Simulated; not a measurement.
The cell comes from COD entry 1538532, which wasn't checked; take it as a given geometry.

NaTiS₂: DFT, PBE, all-electron LAPW, scalar-relativistic.

```yaml
crystal:
  lattice:
    - [1.7344995398, 1.0014137762, 6.86]
    - [-1.7344995398, 1.0014137762, 6.86]
    - [0.0, -2.0028275524, 6.86]
  atoms:
    - { symbol: Na, position: [0.5, 0.5, 0.5] }
    - { symbol: Ti, position: [0.0, 0.0, 0.0] }
    - { symbol: S, position: [0.274, 0.274, 0.274] }
    - { symbol: S, position: [0.726, 0.726, 0.726] }
kpoints:
  mp_grid: { grid: [11, 11, 11] }
  band_path:
    path:
      - [0.0, 0.0, 0.0]
      - [0.5, 0.5, 0.5]
      - [0.8191268158, 0.1808731842, 0.5]
      - [0.5, -0.1808731842, 0.1808731842]
      - [0.5, 0.0, 0.0]
      - [0.0, 0.0, 0.0]
      - [0.3404365921, -0.3404365921, 0.0]
      - [0.6595634079, 0.0, 0.3404365921]
      - [0.5, 0.0, 0.5]
    npoints: 8
scf:
  occupations: { method: fermi_dirac, width: 0.05 }
hamiltonian:
  xc: pbe
  pseudopotentials: { kind: all_electron, lapw: { basis_error: 0.0005 } }
output:
  forces: true
  stress: true
  eigenvalues: true
  fatbands: true
  populations: true
  dos: { projected: true, de: 0.2, e_range: [-14, 8] }
```

Output:

```
Na: projections on atomic orbitals take those of the free atom 1s2 2s2 2p6 3s1, of charge +0.00 (hamiltonian.pseudopotentials.projection_atoms)
Ti: projections on atomic orbitals take those of the free atom 1s2 2s2 2p6 3s2 3p6 3d2 4s2, of charge +0.00 (hamiltonian.pseudopotentials.projection_atoms)
S: projections on atomic orbitals take those of the free atom 1s2 2s2 2p6 3s2 3p4, of charge +0.00 (hamiltonian.pseudopotentials.projection_atoms)
LAPW: plane waves up to 8.775 Å⁻¹, error target 5.0e-4 eV per atom; small_component_spin mean_spin; Na in spheres of 1.288 Å, 9 of its electrons in bands, Dirac shells []; S in spheres of 1.058 Å, 14 of its electrons in bands, Dirac shells []; Ti in spheres of 1.288 Å, 12 of its electrons in bands, Dirac shells []
Engine: dft
Pseudopotentials: kind: all_electron
Pseudopotential: Na, LAPW, valence charge 9, Koelling and Harmon's equation, gaussian nucleus
Pseudopotential: Ti, LAPW, valence charge 12, Koelling and Harmon's equation, gaussian nucleus
Pseudopotential: S, LAPW, valence charge 14, Koelling and Harmon's equation, gaussian nucleus
Functional definition: PBE
  parameter kappa = 0.804
  parameter beta = 0.06672455060314922
  exchange = pbe_x(kappa = kappa, mu = beta*pi^2/3)
  correlation = pbe_c(beta = beta)
Crystal: 4 atoms, lattice volume = 71.493 Å³
Basis set: ecut = 293.39976397828667 eV, 811 PW (Γ), FFT grids on a1−a3, a2−a3, a3, exchange–correlation at level 2
Bands: 30, of which v1, the nominal top of the filled ones, is band 25 counted from 1 (24 counted from 0)
Symmetry: 12 space group operations
Space group: R-3m (ITA 166), of the structure as read, at distance tolerance 4.2e-5 Å
k-points: 146 of 1331
Non-local potential: Na, projectors of the file, none
Non-local potential: Ti, projectors of the file, none
Non-local potential: S, projectors of the file, none
Initial density: superposition of atomic densities (chi_scale 0.1, normalization cell, long waves kept (reshape's long-wave potential 0.35 eV rms))
Initial wavefunctions: plane waves of lowest kinetic energy (no species holds an atomic orbital)
Functional: x = pbe(κ = 0.804, μ = 0.2195149727645171), c = pbe(β = 0.06672455060314922)
iter 1 solved again at ethr=5.91e-3 eV; its pass at ethr=1.00e-1 eV (dr2=2.89e0 eV) is discarded
SCF iter   1: F=—  HF=-49384.439595 eV  |F-HF|=—  |Δ(HF+E_count)|=         —  Δρ=4.03e-2  dr2=2.90e0  ethr=5.91e-3  ⟨swp⟩=2.0  Hψ=31237  notcnv=0
preconditioner: auto → Kerker (q_TF=auto, 2.562 Å⁻¹)  [metal: Δε(μ)=0.011 eV  Ē_g=8.942 eV  σ=0.050 eV  W_gap=0.06  n_scr=22 (ndim 8)  ℏωp=18.1 eV  f_vac=0.000  D(μ)=2.90/eV (n_scr^D=28)]
SCF iter   2: F=—  HF=-49384.030613 eV  |F-HF|=—  |Δ(HF+E_count)|=   4.09e-1  Δρ=2.38e-2  dr2=2.39e0  ethr=5.91e-3  ⟨swp⟩=2.3  Hψ=13071  notcnv=0
SCF iter   3: F=—  HF=-49383.810124 eV  |F-HF|=—  |Δ(HF+E_count)|=   2.20e-1  Δρ=1.95e-2  dr2=1.21e0  ethr=4.88e-3  ⟨swp⟩=2.0  Hψ=11958  notcnv=0
SCF iter   4: F=—  HF=-49383.611224 eV  |F-HF|=—  |Δ(HF+E_count)|=   1.99e-1  Δρ=1.06e-2  dr2=6.05e-1  ethr=2.47e-3  ⟨swp⟩=2.0  Hψ=12994  notcnv=0
iter 5 solved again at ethr=1.10e-4 eV; its pass at ethr=1.24e-3 eV (dr2=5.39e-2 eV) is discarded
SCF iter   5: F=—  HF=-49383.472520 eV  |F-HF|=—  |Δ(HF+E_count)|=   1.39e-1  Δρ=3.53e-3  dr2=5.36e-2  ethr=1.10e-4  ⟨swp⟩=2.0  Hψ=22399  notcnv=0
SCF iter   6: F=—  HF=-49383.463147 eV  |F-HF|=—  |Δ(HF+E_count)|=         —  Δρ=1.45e-3  dr2=8.64e-3  ethr=1.09e-4  ⟨swp⟩=2.3  Hψ=12851  notcnv=0
the basis was enlarged: its passes take 815.4 KiB over the memory plan, 1 of 1 planned eigensolver slots
SCF iter   7: F=—  HF=-49383.460712 eV  |F-HF|=—  |Δ(HF+E_count)|=   2.44e-3  Δρ=7.05e-4  dr2=1.17e-3  ethr=1.76e-5  ⟨swp⟩=2.6  Hψ=12421  notcnv=0
SCF iter   8: F=—  HF=-49383.460707 eV  |F-HF|=—  |Δ(HF+E_count)|=   5.38e-6  Δρ=2.96e-4  dr2=8.54e-5  ethr=2.39e-6  ⟨swp⟩=3.0  Hψ=12800  notcnv=0
SCF iter   9: F=—  HF=-49383.460763 eV  |F-HF|=—  |Δ(HF+E_count)|=   5.61e-5  Δρ=1.09e-4  dr2=1.63e-5  ethr=1.74e-7  ⟨swp⟩=3.0  Hψ=13053  notcnv=0
SCF iter  10: F=—  HF=-49383.460772 eV  |F-HF|=—  |Δ(HF+E_count)|=   9.78e-6  Δρ=4.07e-5  dr2=2.23e-6  ethr=3.33e-8  ⟨swp⟩=3.0  Hψ=13296  notcnv=0
SCF iter  11: F=—  HF=-49383.460772 eV  |F-HF|=—  |Δ(HF+E_count)|=   8.34e-8  Δρ=1.13e-5  dr2=1.34e-7  ethr=4.56e-9  ⟨swp⟩=3.0  Hψ=12545  notcnv=0
SCF iter  12: F=-49383.460772 eV  HF=-49383.460772 eV  |F-HF|=6.18e-10  |Δ(HF+E_count)|=   3.02e-8  Δρ=6.04e-6  dr2=4.08e-8  ethr=2.74e-10  ⟨swp⟩=3.0  Hψ=12642  notcnv=0
SCF 1 converged in 12 iterations: F = -49383.460772 eV  dr2 = 4.08e-8
NSCF: frozen V_eff on 65 k-points
SCF converged after 12 iterations
Free energy (F): -49383.460772 eV
Harris-Foulkes:  -49383.460772 eV  (|F-HF|=6.18e-10)
Internal energy: -49383.436906 eV  (E = F + TS)
E sigma→0 (E₀):  -49383.448839 eV
Entropy (-TS):   -0.023866 eV (-5.966 meV/atom)
Fermi energy:    9.639422 eV
--- Per-component energies (eV) ---
  E_band       = -2845.291566
  E_kinetic    = 49720.070871
  E_xc         = -2940.618662
  E_electrostatic = -96162.889115  (all electrons and nuclei)
  E_smearing   = -0.023866  (= −TS)
  E_closure    = 0.000000  (closes the sum)
  E_atoms      = -49362.556301  (free atoms, spherical and without spin; not in F)
  Σ components = -49383.460772   (vs F -49383.460772, Δ=0.00e0)
  Basis errors (estimates in eV, not in F): energy 1.7e-4 per atom: plane waves 1.5e-4 (8.6e-5 summed), levels above the bands 1.5e-36, relativity 1.0e-8, radial functions 2.4e-5, core shells 7.2e-7; eigenvalues (radial functions only) 1.1e-6; not estimated: angular momenta, meshes, grids; target (lapw.basis_error) 5.0e-4; muffin-tin radii Na 1.288 Å, S 1.058 Å, Ti 1.288 Å
--- Forces (eV/Å), atoms counted from 1 ---
  atom   1  Na     0.00000000     0.00000000     0.00000000
  atom   2  Ti    -0.00000000     0.00000000     0.00000000
  atom   3  S      0.00000000    -0.00000000    -3.31797549
  atom   4  S      0.00000000     0.00000000     3.31797549
  max |Σ_I F_I| component: 2.63e-31 eV/Å
--- Stress (GPa, compression-positive) ---
       11.848688       0.000000       0.000000
        0.000000      11.848688      -0.000000
        0.000000      -0.000000      11.765979
  P = ⅓ Tr σ = 11.8211 GPa (118.211 kbar)
--- Band table (eV; the first three rows and the last of 146) ---
  k-point 0: bands = ["-196.3940", "-196.3940", "-141.1596", "-141.1596", "-141.1559", "-141.1559", "-141.1559", "-141.1559", "-48.0229", "-43.6352", "-24.3433", "-24.3433", "-24.2540", "-15.5457", "-15.5457", "-15.5252", "-5.5217", "-3.7113", "3.0668", "5.0981", "5.0981", "7.1046", "8.2046", "8.2046", "9.4830", "9.4830", "9.7348", "11.9543", "12.9947", "12.9947"]
  k-point 1: bands = ["-196.3940", "-196.3940", "-141.1596", "-141.1596", "-141.1559", "-141.1559", "-141.1559", "-141.1559", "-48.0219", "-43.6349", "-24.3546", "-24.3458", "-24.2518", "-15.5505", "-15.5468", "-15.5242", "-5.4209", "-3.7020", "3.1842", "4.8308", "5.1467", "7.3405", "7.5246", "7.8726", "9.6237", "9.8149", "9.8557", "12.1270", "12.4963", "12.8697"]
  k-point 2: bands = ["-196.3940", "-196.3940", "-141.1596", "-141.1596", "-141.1559", "-141.1559", "-141.1558", "-141.1558", "-48.0195", "-43.6341", "-24.3849", "-24.3524", "-24.2458", "-15.5630", "-15.5497", "-15.5218", "-5.1357", "-3.6783", "3.5128", "4.3566", "5.2751", "6.2905", "7.3324", "7.6133", "9.5867", "10.2147", "10.3035", "11.7576", "12.6743", "12.6962"]
  k-point 145: bands = ["-196.3940", "-196.3940", "-141.1596", "-141.1596", "-141.1559", "-141.1559", "-141.1559", "-141.1559", "-48.0219", "-43.6349", "-24.3546", "-24.3458", "-24.2518", "-15.5504", "-15.5468", "-15.5245", "-5.3767", "-3.7901", "3.7223", "4.6823", "5.1526", "6.3109", "7.5092", "7.8527", "9.6065", "9.8115", "10.8053", "12.0539", "12.7295", "12.9214"]
--- Löwdin populations: 4 sites ---
  site symbol       q [e]
     0     Na     10.3624
     1     Ti     21.3778
     2      S     16.5379
     3      S     16.5379
  spilling = 0.002830 (of n_electrons = 65.000000)
```

populations.tsv:

```
# site	symbol	l	j	q
# orbitals = lowdin
# n_electrons = 65.000000
# spilling = 0.002830
# projection_atom_Na: 1s2 2s2 2p6 3s1
# projection_atom_Ti: 1s2 2s2 2p6 3s2 3p6 3d2 4s2
# projection_atom_S: 1s2 2s2 2p6 3s2 3p4
0	Na	0_1S	-	1.999923
0	Na	0_2S	-	1.991038
0	Na	0_3S	-	0.373532
0	Na	1_2P	-	5.997938
1	Ti	0_1S	-	1.999981
1	Ti	0_2S	-	1.998898
1	Ti	0_3S	-	1.967269
1	Ti	0_4S	-	0.506676
1	Ti	1_2P	-	5.999989
1	Ti	1_3P	-	5.994194
1	Ti	2_3D	-	2.910819
2	S	0_1S	-	1.999903
2	S	0_2S	-	1.993202
2	S	0_3S	-	1.736016
2	S	1_2P	-	5.999172
2	S	1_3P	-	4.809608
3	S	0_1S	-	1.999903
3	S	0_2S	-	1.993202
3	S	0_3S	-	1.736016
3	S	1_2P	-	5.999172
3	S	1_3P	-	4.809608
```

Spin polarisation is left out, and whether a magnetic state lies lower isn't shown here.

The run behind this (4 atoms in its input) took 8.4 min on one thread (processor not recorded). The program was a development build.
